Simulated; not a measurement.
## ThP: relaxation of cell and atoms

These are results of DFT, PBE, all-electron LAPW, scalar-relativistic, not measurements.

Command: `dft run input.yaml --threads 1 --pin off --max-ram 2048MiB --backend cpu --events-out ev --progress --plain --runs-dir out` The run took about 37 s on 1 thread of a shared machine.

```yaml
crystal:
  lattice:
    - [0.0, 2.912, 2.912]
    - [2.912, 0.0, 2.912]
    - [2.912, 2.912, 0.0]
  atoms:
    - { symbol: Th, position: [0.5, 0.5, 0.5] }
    - { symbol: P, position: [0.0, 0.0, 0.0] }
kpoints:
  mp_grid: { grid: [10, 10, 10] }
scf:
  occupations: { method: fermi_dirac, width: 0.05 }
hamiltonian:
  xc: pbe
  pseudopotentials: { kind: all_electron, lapw: { basis_error: 0.001 } }
output:
  forces: true
  stress: true
relax:
  f_tol: 0.005
  max_steps: 80
  cell: {}
```

No spin–orbit coupling, which matters for the heavy atoms here.

The geometry is COD entry 1538567, unchecked; take it as a test cell.

Each frame lists the cell vectors (Å), then Cartesian positions (Å); symmetry keeps all forces zero. Free energies count from the first step, -728614.9161 eV.

The walk took 5 evaluations in all; steps that aren't listed are left out.

Step 1: E = 0.0 meV, P = 2.03 GPa

```
cell 0.0000 2.9120 2.9120 2.9120 0.0000 2.9120 2.9120 2.9120 0.0000
Th    2.9120    2.9120    2.9120
P     0.0000    0.0000    0.0000
```

Step 2: E = +17.7 meV, P = -3.81 GPa, step rejected

```
cell 0.0000 2.9651 2.9651 2.9651 0.0000 2.9651 2.9651 2.9651 0.0000
Th    2.9651    2.9651    2.9651
P     0.0000    0.0000    0.0000
```

**Question.** How does the relaxation end?

**Answer.** It converges, with a = 5.858 Å, b = 5.858 Å, c = 5.858 Å, α = 90.00°, β = 90.00°, γ = 90.00° (conventional cell, space group Fm-3m). The last solve (on a basis chosen afresh for the final cell, so its energy is not quite comparable) gives E = -5.4 meV, P = 0.00 GPa:
```
cell 0.0000 2.9290 2.9290 2.9290 0.0000 2.9290 2.9290 2.9290 0.0000
Th    2.9290    2.9290    2.9290
P     0.0000    0.0000    0.0000
```
